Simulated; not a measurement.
Relaxing Mo2C

All numbers below come from DFT PBE, scalar-relativistic, plane waves, PAW.

The start is a database structure of Mo2C, space group P-3m1 (No. 164).

Input of the last, converged step (default PAW datasets):

```yaml
crystal:
  lattice:
    - [3.0560497016, 0.0, 0.0]
    - [-1.5280248508, 2.6466166768, 0.0]
    - [0.0, 0.0, 4.63895685]
  atoms:
    - { symbol: Mo, position: [0.33333333, 0.66666667, 0.24976843] }
    - { symbol: Mo, position: [0.66666667, 0.33333333, 0.75023157] }
    - { symbol: C, position: [0.0, 0.0, 0.5] }
basis:
  ecutwfc: 420
kpoints:
  mp_grid: { grid: [18, 18, 10] }
hamiltonian:
  xc: pbe
scf:
  occupations: { method: gaussian, width: 0.1 }
output:
  forces: true
  stress: true
  eigenvalues: true
relax:
  adjacent_minimum: "off"
  f_tol: 0.01
  max_steps: 80
  cell: { stress_tol: 0.05 }
```

Launched as:

```bash
dft run input.yaml --threads 1 --pin off --max-ram 2560MiB --backend cpu --events-out ev --progress --plain --runs-dir out
```

Time: 81 s on 1 thread of Arm Neoverse V1 (shared host), peak memory 0.48 GiB.

End of the output:

```
SCF converged after 6 iterations
Free energy (F): -10163.208997 eV
Harris-Foulkes:  -10163.208997 eV  (|F-HF|=1.82e-12)
Internal energy: -10163.202199 eV  (E = F + TS)
E sigma→0 (E₀):  -10163.205598 eV
Entropy (-TS):   -0.006797 eV (-2.266 meV/atom)
Fermi energy:    19.710596 eV
--- Per-component energies (eV) ---
  E_band       = -119.006883
  E_kinetic    = 970.878715
  E_local      = -1751.214330  (includes V_loc(G=0)·N_el)
  E_nonlocal   = 310.899747
  E_hartree    = 581.104392
  E_xc         = -415.806807
  E_vxc        = -518.680128  (∫ρ·V_xc dr)
  E_paw        = -6500.762061  (= ΣΔE_a)
  E_vpaw       = -293.099734  (= ΣTr[D̂ρ^β])
  E_aug_tail   = 0.000064  (compensation charges beyond the density's cutoff)
  E_ewald      = -3358.301919
  E_smearing   = -0.006797  (= −TS)
  E_closure    =  0.000000  (closes the sum)
  Σ components = -10163.208997   (vs F -10163.208997, Δ=0.00e0)
--- Forces (eV/Å), atoms counted from 1 ---
  atom   1  Mo     0.00000000     0.00000000    -0.00084372
  atom   2  Mo     0.00000000     0.00000000     0.00084372
  atom   3  C      0.00000000     0.00000000     0.00000000
  max |Σ_I F_I| component: 3.70e-17 eV/Å
--- Stress (GPa, compression-positive) ---
       -0.041866       0.000000       0.000000
        0.000000      -0.041866       0.000000
        0.000000       0.000000       0.035959
  P = ⅓ Tr σ = -0.0159 GPa (-0.159 kbar)
--- Relaxed structure (4 steps of the walk, 3 accepted, 1 SCFs on fresh bases) ---
  F+E_penalty+E_count = -10163.20899651 eV   max|allowed force component| = 8.437e-4 eV/Å   (the final SCF, on the basis selected at the relaxed cell)
  cell:  # Å, volume = 37.7675 Å³
    - [3.059617, 0.0, 0.0]
    - [-1.529809, 2.649706, 0.000000]
    - [0.0, 0.000000, 4.658579]
  atoms:
    - { symbol: Mo, position: [0.333333, 0.666667, 0.250017] }
    - { symbol: Mo, position: [0.666667, 0.333333, 0.749983] }
    - { symbol: C, position: [0.000000, 0.000000, 0.500000] }
```

Total energies depend on the potentials used, so only differences within one code and one set of settings carry meaning.

The result has space group P-3m1 (No. 164). Mo is coordinated by 3 C at 2.12 Å; C has 6 Mo at 2.12 Å.

Against the elements it lies at -0.07 eV/atom. Energies over the elements count from the elements' standard structures at the same level, with no empirical corrections.

The k mesh leaves about 4 meV/atom of noise in metals.

A structure relaxed within its symmetry needn't be a true minimum.